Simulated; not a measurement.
Cell and atoms are relaxed with the symmetry kept. Start:

```
K Zn As
1.0
     4.23000    0.00000    0.00000
    -2.11500    3.66329    0.00000
     0.00000    0.00000   10.23400
K Zn As
2 2 2
Direct
  0.00000 0.00000 0.00000
  0.00000 0.00000 0.50000
  0.33333 0.66667 0.75000
  0.66667 0.33333 0.25000
  0.33333 0.66667 0.25000
  0.66667 0.33333 0.75000
```

All numbers below come from DFT PBE, scalar-relativistic, plane waves, PAW.

Settings: cutoff 420 eV, Γ-centred mesh 12×12×4 on the computed 6-atom cell, Gaussian smearing of 0.02 eV; no spin polarisation.

Problem. What does it relax to?

Solution. The volume increases by 0.87 Å³/atom to 27.30 Å³/atom, and the energy falls by 2.7 meV/atom. Final structure:
```
K Zn As
1.0
     4.26324    0.00000    0.00000
    -2.13162    3.69207    0.00000
     0.00000    0.00000   10.40781
K Zn As
2 2 2
Cartesian
  0.0000 0.0000 0.0000
  0.0000 0.0000 5.2039
  0.0000 2.4614 7.8059
  2.1316 1.2307 2.6020
  0.0000 2.4614 2.6020
  2.1316 1.2307 7.8059
```

Cost: the PBE cell relaxation behind this (6 atoms in its input) needed 68 s on one thread (processor not recorded). Command: `dft run input.yaml --threads 1 --pin off --max-ram 2560MiB --backend cpu --events-out ev --progress --plain --runs-dir out`. The program was a development build.
